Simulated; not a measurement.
**Convergence test, SnS₂**

Computed with an electronic-structure code, DFT PBE, scalar-relativistic, plane waves, PAW.

```
Sn S
1.0
     3.67585    0.00000    0.00000
    -1.83792    3.18338    0.00000
     0.00000    0.00000   12.33895
Sn S
2 4
Cartesian
  0.0000 2.1223 7.7120
  1.8379 1.0611 1.5425
  1.8379 1.0611 9.1728
  0.0000 2.1223 3.0034
  0.0000 0.0000 0.0813
  0.0000 0.0000 6.2508
```

* plane-wave cutoff: 420 eV
* Γ-centred k-mesh: 12×12×4
* spin treatment: unpolarised

The atoms are held and the occupation rule is swept. Energies are extrapolated to zero smearing and count from the reference run, 12×12×4 Γ-centred mesh, Gaussian smearing 0.02 eV. The cell isn't necessarily relaxed at this level. Pressure is positive in compression.

```
               rule, width (eV)  ΔE (meV/atom)  ΔF, free energy (meV/atom) P (GPa) largest change of a force component (eV/Å) gap on mesh (eV)
                  Gaussian 0.02           0.00                        0.00     2.19                                       0.000             1.428
   Gaussian 0.15000000000000002           0.00                        0.00     2.19                                       0.000             1.428
               Fermi–Dirac 0.08              ?                           ?        ?                                           ?                 ?
Fermi–Dirac 0.15000000000000002           0.36                       -0.14     2.20                                       0.002             1.428
               Fermi–Dirac 0.58           60.4                      -100.0     4.42                                       0.283             1.472
         Methfessel–Paxton 0.08              ?                           ?        ?                                           ?                 ?
          Methfessel–Paxton 0.3              ?                           ?        ?                                           ?                 ?
                    tetrahedron           0.00                        0.00     2.19                                       0.000             1.428
                          fixed           0.00                        0.00     2.19                                       0.000             1.428
```

(1) Fill in the withheld rows.

Answers

(1) The withheld rows:

| rule, width (eV) | ΔE (meV/atom) | ΔF, free energy (meV/atom) | P (GPa) | largest change of a force component (eV/Å) | gap on mesh (eV) |
| --- | --- | --- | --- | --- | --- |
| Fermi–Dirac 0.08 | 0.00 | 0.00 | 2.19 | 0.000 | 1.428 |
| Methfessel–Paxton 0.08 | 0.00 | 0.00 | 2.19 | 0.000 | 1.428 |
| Methfessel–Paxton 0.3 | -0.01 | 0.00 | 2.19 | 0.000 | 1.428 |

This form isn't the usual stable structure of the compound.

Cost: 9 timed runs behind this (PBE single point; inputs of 6 atoms) took 10 to 16 s of wall time each (median 12 s), on one thread of Intel Xeon 6975P-C (Granite Rapids). Launch command: `dft run input.yaml --threads 1 --pin off --max-ram 2560MiB --backend cpu --events-out ev --progress --plain --runs-dir out`. The hosts were shared, and the program was a development build.
